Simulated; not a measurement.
HfRh3: pressure against volume

HfRh3, Pm-3m, a = 3.895 Å. The structure is a COD entry; whether it is the stable form wasn't checked. The program: PBEsol, PAW, 420 eV, Γ-centred 12×12×12 mesh on 4 atoms, Gaussian smearing 0.10 eV; no spin polarisation. Symmetry fixes shape and atoms, so the cell is only scaled; pressure is positive in compression.

```tsv
V (Å³/atom)	P (GPa)
13.883	17.60
14.326	8.05
14.769	0.00
15.212	-6.77
15.655	?
```

Question: Take V0 = 14.769 Å³/atom, fit the third-order Birch–Murnaghan form to the other rows, and predict the missing pressure.

Answer: With the Eulerian strain f = ½[(V0/V)^(2/3) − 1] and y = P/[3f(1 + 2f)^(5/2)], the form is the line y = B0 + 1.5 B0 (B0′ − 4) f. Rows (f, y): 0.02105, 251.4; 0.01026, 248.6; -0.00975, 243.1. Means f = 0.007187, y = 247.70; Σ(Δf)² = 0.0004885, ΣΔfΔy = 0.1320; the slope is their ratio. y = 245.8 + 270.2 f GPa, so B0 = 245.8 GPa and B0′ = 4 + 2 × (270.2)/(3 × 245.8) = 4.73. At V = 15.655, f = -0.01905, y = 240.65 and P = -12.48 GPa. The run gave -12.48 GPa, the same to the digits shown. The form still works here, 33 % of the fitted range beyond its end.

Spin–orbit coupling is left out, which can shift energies with elements as heavy as these.

Wall times with 4 atoms in the input, where recorded: PBEsol single point (4 runs), 9.2 to 11 s each; PBEsol cell relaxation, 58 s. They ran on one thread of Arm Neoverse V2. The times give a sense of scale, and aren't a controlled comparison. The hosts were shared with other jobs. The program was a development build.
